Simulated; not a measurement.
The system is LiF (Griceite).

```
F Li
1.0
     0.00000    2.01400    2.01400
     2.01400    0.00000    2.01400
     2.01400    2.01400    0.00000
F Li
1 1
Direct
  0.50000 0.50000 0.50000
  0.00000 0.00000 0.00000
```

Base run:

| Item | Value |
| --- | --- |
| Program | unnamed code |
| Functional | PBE |
| Potentials or basis | all-electron LAPW, scalar-relativistic |
| Cutoff | 288 eV (chosen from the basis error) |
| Basis error allowed | 0.001 eV/atom |
| k mesh | 11 × 11 × 11 |
| Occupations | fermi-dirac, width 0.05 eV |
| Spin | no spin polarisation |

Its results: band gap on the k mesh 9.07 eV, direct; pressure 2.0 GPa.

**Question.** The run is repeated on the same cell with these changes: functional from PBE to r2SCAN. What comes out?

**Answer.** Band gap on the k mesh 10.06 eV, direct; pressure -2.1 GPa.

r2SCAN gives the wider gap, since meta-GGAs in the generalised Kohn-Sham scheme recover part of the derivative discontinuity.

Wall times with 2 atoms in the input: PBE band structure, 4.8 s; r2SCAN band structure, 7.9 s. They ran on one thread of AMD EPYC 7R43 (Zen 3). This isn't a like-for-like benchmark. The hosts were shared, and the program was a development build.
